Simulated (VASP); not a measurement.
# SnS₂: forms and broadenings of the independent-particle spectrum

SnS₂, P-3m1 (no. 164), 3 atoms in the cell. PBE, independent-particle dielectric function; PAW potentials Sn_d, S (PBE set).

## Input

INCAR.step1:
```
PREC = Accurate
ENCUT = 300
ISMEAR = 0
SIGMA = 0.02
EDIFF = 1E-8
LASPH = T
KPAR = 4
LWAVE = F
LCHARG = F
LEPSILON = T
```

INCAR.step2, as INCAR.step1 but for:
```
- LWAVE = F
- LEPSILON = T
+ LWAVE = T
+ NBANDS = 53
```

INCAR.step3:
```
PREC = Accurate
ENCUT = 300
ISMEAR = 0
SIGMA = 0.02
EDIFF = 1E-7
LASPH = T
KPAR = 4
LWAVE = F
LCHARG = F
LOPTICS = T
NBANDS = 53
NEDOS = 2000
CSHIFT = 0.1
ALGO = None
NELM = 1
ISTART = 1
```

INCAR.step4, as INCAR.step3 but for:
```
+ LNABLA = T
```

INCAR.step5, as INCAR.step4 but for:
```
- LNABLA = T
+ LPEAD = T
+ IPEAD = 3
```

INCAR.step6, as INCAR.step5 but for:
```
- IPEAD = 3
+ IPEAD = 2
```

INCAR.step7 changes the same tag again: IPEAD = 4.

INCAR.step8, as INCAR.step7 but for:
```
- CSHIFT = 0.1
- LPEAD = T
- IPEAD = 4
+ CSHIFT = 0.3
```

INCAR.step9, as INCAR.step8 but for:
```
- CSHIFT = 0.3
+ CSHIFT = 0.01
```

INCAR.step10 changes the same tag again: CSHIFT = 0.03.

INCAR.step11, as INCAR.step10 but for:
```
- ISMEAR = 0
- CSHIFT = 0.03
+ ISMEAR = -5
+ CSHIFT = 0.1
```

INCAR.step12, as INCAR.step11 but for:
```
- ISMEAR = -5
- SIGMA = 0.02
+ ISMEAR = 0
+ SIGMA = 0.2
```

INCAR.step13, as INCAR.step12 but for:
```
- SIGMA = 0.2
+ SIGMA = 0.02
+ OMEGAMAX = 12
```

INCAR.step14, as INCAR.step13 but for:
```
- OMEGAMAX = 12
+ OMEGAMAX = 60
```

KPOINTS:
```
k-points
0
Gamma
  8 8 4
```

POSCAR:
```
SnS2
1.0
    3.6390000000      0.0000000000      0.0000000000
   -1.8195000000      3.1514664444      0.0000000000
    0.0000000000      0.0000000000      5.8680000000
Sn S
1 2
Direct
    0.0000000000      0.0000000000      0.0000000000
    0.6666666667      0.3333333333      0.7500000000
    0.3333333333      0.6666666667      0.2500000000
```

Commands (each step's output is kept before the next begins):
```
cat potpaw_PBE.64/Sn_d/POTCAR potpaw_PBE.64/S/POTCAR > POTCAR
cp INCAR.step1 INCAR
mpirun -np 4 vasp_std > vasp.out
rm WAVECAR CHG
cp INCAR.step2 INCAR
mpirun -np 4 vasp_std > vasp.out
cp INCAR.step3 INCAR
mpirun -np 4 vasp_std > vasp.out
cp INCAR.step4 INCAR
mpirun -np 4 vasp_std > vasp.out
cp INCAR.step5 INCAR
mpirun -np 4 vasp_std > vasp.out
cp INCAR.step6 INCAR
mpirun -np 4 vasp_std > vasp.out
cp INCAR.step7 INCAR
mpirun -np 4 vasp_std > vasp.out
cp INCAR.step8 INCAR
mpirun -np 4 vasp_std > vasp.out
cp INCAR.step9 INCAR
mpirun -np 4 vasp_std > vasp.out
cp INCAR.step10 INCAR
mpirun -np 4 vasp_std > vasp.out
cp INCAR.step11 INCAR
mpirun -np 4 vasp_std > vasp.out
cp INCAR.step12 INCAR
mpirun -np 4 vasp_std > vasp.out
cp INCAR.step13 INCAR
mpirun -np 4 vasp_std > vasp.out
cp INCAR.step14 INCAR
mpirun -np 4 vasp_std > vasp.out
```

## Result

- Direct gap on the mesh (eV): 1.95
- Gap on the mesh (eV): 1.48
- Bands: 53

One ground state, settings moved in the last step alone:

| Settings | ε at zero frequency | Mean energy of the absorption, weighted by Im ε (eV) | Time (s) |
|---|---|---|---|
| longitudinal form, CSHIFT 0.1 | 8.82 | 6.09 | 5 |
| transversal form (LNABLA) | 9.91 | 6.22 | 5 |
| finite differences (LPEAD), order 3 | 8.61 | 6.15 | 11 |
| finite differences (LPEAD), order 2 | 8.51 | 6.19 | 9 |
| finite differences (LPEAD), order 4 | 8.64 | 6.14 | 14 |
| CSHIFT 0.3 | 8.78 | 6.11 | 5 |
| CSHIFT 0.01 | 8.82 | 6.06 | 5 |
| CSHIFT 0.03 | 8.82 | 6.06 | 4 |
| tetrahedron method | 8.60 | 6.18 | 6 |
| SIGMA 0.2 | 8.83 | 6.09 | 5 |
| OMEGAMAX 12, which cuts the spectrum short | 8.54 | 6.07 | 6 |
| OMEGAMAX 60 | 8.82 | 6.09 | 4 |

The mean energy covers the spectrum up to 12 eV.

On the same mesh, density-functional perturbation theory with local fields gives ε = 7.69.

Limits: The 8×8×4 mesh is coarse for a spectrum: peaks stand apart that a denser mesh merges, and ε at zero frequency can be far too high; spin-orbit coupling is left out, which can matter with atoms this heavy; ε and the spectrum are means over the tensor's diagonal, which can differ by direction here.

VASP 6.6.1 took 301 s on 4 cores (Intel Xeon Platinum 8259CL @ 2.50GHz (Skylake/Cascade Lake)), a shared host.
